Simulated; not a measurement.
This Mo2C structure is the end of a relaxation. It was relaxed at this level from a cell as deposited in COD.

Theory: DFT PBE, scalar-relativistic, plane waves, PAW. Cutoff 420 eV, Γ-centred mesh, Gaussian smearing, no spin polarisation.

```xyz
12
Lattice="4.7457 0.0000 0.0000 0.0000 6.0587 0.0000 0.0000 0.0000 5.2223" Properties=species:S:1:pos:R:3 pbc="T T T"
Mo    1.1690    0.7411    0.4154
Mo    1.2039    2.2882    3.0266
Mo    3.5418    2.2882    4.8068
Mo    3.5767    0.7411    2.1957
Mo    3.5767    5.3176    4.8068
Mo    3.5418    3.7705    2.1957
Mo    1.2039    3.7705    0.4154
Mo    1.1690    5.3176    3.0266
C     0.0000    2.2836    1.3056
C     2.3728    0.7458    3.9167
C     0.0000    3.7751    3.9167
C     2.3728    5.3129    1.3056
```

The zero of energy is the elements' standard structures at the same level; no fitted shifts are applied.

(1) Find its symmetry and describe it.

(2) How far does it lie from the elements in energy?

(3) Is it a metal?

Answers

(1) Pbcn (No. 60). Conventional cell: a = 4.746 Å, b = 6.059 Å, c = 5.222 Å. Mo is surrounded by 3 C at 2.10–2.13 Å and 12 Mo at 2.89–3.04 Å; around C lie 6 Mo at 2.10–2.13 Å.

(2) −0.14 eV/atom. It lies below the elements, which doesn't yet make it stable against other compounds or structures.

(3) Yes, bands cross the Fermi level on the 8×6×8 mesh.

The last run used an 8×6×8 mesh (in the run's order of axes) for its 12-atom cell and Gaussian smearing of 0.10 eV. The reference form of C is held partly by dispersion forces, which this level lacks. Symmetry constrained the relaxation, so the result can be a saddle point.

Wall-clock times with 12 atoms in the input, where recorded: PBE single point (2 runs), 15 to 70 s each; PBE cell relaxation (2 runs), 92 s to 4.8 min each. They ran on one thread of Intel Xeon Platinum 8259CL (Skylake/Cascade Lake). Launch command: `dft run input.yaml --threads 1 --pin off --max-ram 2560MiB --backend cpu --events-out ev --progress --plain --runs-dir out`. The times give a sense of scale, and aren't a controlled comparison. The hosts were shared, and the program was a development build.
